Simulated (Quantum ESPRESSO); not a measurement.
The system is MnO.

```
Mn O
1.0
     0.00000    2.22200    2.22200
     2.22200    0.00000    2.22200
     2.22200    2.22200    0.00000
Mn O
1 1
Direct
  0.00000 0.00000 0.00000
  0.50000 0.50000 0.50000
```

Base run:

```yaml
Program: Quantum ESPRESSO 7.5
Functional: PBEsol
Potentials_or_basis: PseudoDojo 0.4.1 SR PBEsol standard
Cutoff: 1306 eV
Density_cutoff: 5225 eV
k_mesh: 7 × 7 × 7
Occupations: gaussian, width 0.05 eV
Spin: collinear spin, ferromagnetic start
Starting_moments: "[5.0, 0.0] μB"
Hubbard_terms: Mn d U = 2 eV
```

Its results: band gap on the k mesh none (metal or under the smearing width); pressure 0.5 GPa.

Problem. The run is repeated on the same cell with these changes: spin from collinear spin, ferromagnetic start to no spin polarisation; magnetic state asked for from fm to nm. What comes out?

Solution. Band gap on the k mesh none (metal or under the smearing width); pressure -39.0 GPa.

Caveats: a cell with one magnetic atom can't hold antiferromagnetic order, which such compounds often take (some runs); the pressure on the cell as given is tens of GPa (some runs); an odd number of electrons without spin polarisation forces a metal (some runs); a magnetic or distorted state may lie lower (some runs); U without spin polarisation on a metal has little footing (some runs).

Time and hardware: two timed runs behind this (PBEsol+U single point; inputs of 2 atoms) needed 11 s of wall time each, on 2 MPI ranks of Intel Xeon Platinum 8488C (Sapphire Rapids). The hosts were shared with other jobs.
